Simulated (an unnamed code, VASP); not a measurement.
## Two plane-wave programs on CdO (Monteponite)

The input INCAR:

```
PREC     = Accurate       # precision mode
ENCUT    = 600            # plane-wave cutoff, eV
EDIFF    = 1E-7           # SCF threshold, eV
ISMEAR   = -1             # smearing method
SIGMA    = 0.05           # smearing width, eV
LREAL    = F              # projectors in reciprocal space
LASPH    = T              # aspherical terms in the spheres
NELM     = 80             # most SCF steps
ALGO     = Normal         # electronic algorithm
ISIF     = 3              # what is computed and relaxed
LWAVE    = F              # write WAVECAR
LCHARG   = F              # write CHGCAR
GGA      = PS             # functional
IBRION   = 2              # ionic algorithm
NSW      = 60             # ionic steps
EDIFFG   = -0.005         # ionic threshold
```

KPOINTS

```
Automatic mesh
0
Gamma
  10 10 10
```

Contents of POSCAR:

```
CdO
1.0
    0.0000000000      2.3495000000      2.3495000000
    2.3495000000      0.0000000000      2.3495000000
    2.3495000000      2.3495000000      0.0000000000
Cd O
1 1
Direct
    0.0000000000      0.0000000000      0.0000000000
    0.5000000000      0.5000000000      0.5000000000
```

File input.yaml:

```yaml
crystal:
  lattice:
    - [0.0, 2.3495, 2.3495]
    - [2.3495, 0.0, 2.3495]
    - [2.3495, 2.3495, 0.0]
  atoms:
    - { symbol: Cd, position: [0.0, 0.0, 0.0] }
    - { symbol: O, position: [0.5, 0.5, 0.5] }
hamiltonian:
  xc: pbesol
  pseudopotentials: { kind: paw }
kpoints:
  mp_grid: { grid: [10, 10, 10] }
scf:
  occupations: { method: fermi_dirac, width: 0.05 }
output:
  forces: true
  stress: true
relax:
  f_tol: 0.01
  max_steps: 40
  cell: { stress_tol: 0.05 }
```

Alike in both runs: task relaxation of cell and atoms; functional PBEsol; k mesh 10 × 10 × 10; occupations fermi-dirac, width 0.05 eV; no spin polarisation.

|  | VASP | unnamed code |
| --- | --- | --- |
| version | VASP 6.6.1 | unnamed code |
| potentials or method | VASP PAW PBE potentials, release 64 (Cd, O) | unnamed-code PAW |
| plane-wave cutoff (eV) | 600 | 420 |
| valence electrons in the cell | 18 | 26 |

|  | VASP | unnamed code | unnamed code less VASP |
| --- | --- | --- | --- |
| relaxed volume (Å³/atom) | 13.02 | 12.90 | -0.118 |
| relaxed cell length with the largest relative difference (Å) | 3.327 | 3.317 | -0.0101 |

The two sets of potentials don't hold the same shells in valence.

Caveats: the PAW data sets were made with another functional, which shifts forces and pressure a little (VASP); the plane-wave basis is chosen anew once the cell has moved, so the energies of steps on either side of that aren't comparable (unnamed code); the pressure holds a Pulay correction of +0.5 GPa for the finite cutoff (unnamed code); the PAW data sets come from PBE, with cores solved anew for the run's functional, which leaves a small shift of forces and pressure (unnamed code). Zero-point motion and thermal expansion aren't in these numbers.

Cost of the runs:

- unnamed code: 2.5 s of wall time on 2 threads of an Arm Neoverse V1, started by `dft run input.yaml --threads 2 --pin off --max-ram 5632MiB --backend cpu --events-out ev --progress --plain --runs-dir out`.

Each run was timed once on a shared host, so it is rough. The unnamed code's time covers its whole relaxation, of 4 steps. The unnamed code was a development build. These times show the scale of the cost.
